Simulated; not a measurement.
A plane-wave DFT run (scalar-relativistic PAW potentials unless the input names others): input and command.

```yaml
crystal:
  lattice:
    - [0.0051620625, 2.839462125, 2.8447880625]
    - [2.8568601875, 0.010925, 2.839025125]
    - [2.863060125, 2.839899125, 0.0047250625]
  atoms:
    - { symbol: Ca, position: [-0.0283148741, 0.0059514874, -0.0046517162] }
    - { symbol: F, position: [0.2550160183, 0.2705034325, 0.2387597254] }
    - { symbol: F, position: [0.7732988558, 0.7235487414, 0.7658883295] }
basis:
  ecutwfc: 420
kpoints:
  mp_grid: { grid: [8, 8, 8] }
hamiltonian:
  Xc: pbe
scf:
  occupations: { method: gaussian, width: 0.02 }
  max_iter: 100
output:
  forces: true
  eigenvalues: true
  stress: true
```

```bash
dft run input.yaml --threads 1 --pin off --max-ram 1331MiB --backend cpu --events-out ev --progress --plain --runs-dir out
```

**Question.** Will this input run?

**Answer.** The program refuses it, because of a misspelt key (the key hamiltonian.xc typed as Xc). With the key spelt rightly it is accepted.

Abridged log:
```
Error: YAML parse error: error: line 15 column 3: unknown field `Xc`, expected one of xc, dispersion, noncollinear_xc, pseudopotentials, hubbard, deformation_potential_offset, integrals
  --> <input>:15:3
   |
13 |   mp_grid: { grid: [8, 8, 8] }
14 | hamiltonian:
15 |   Xc: pbe
   |   ^ unknown field `Xc`, expected one of xc, dispersion, noncollinear_xc, pseudopotentials, hubbard, deformation_potential_offset, integrals
16 | scf:
17 |   occupations: { method: gaussian, width: 0.02 }
   |
```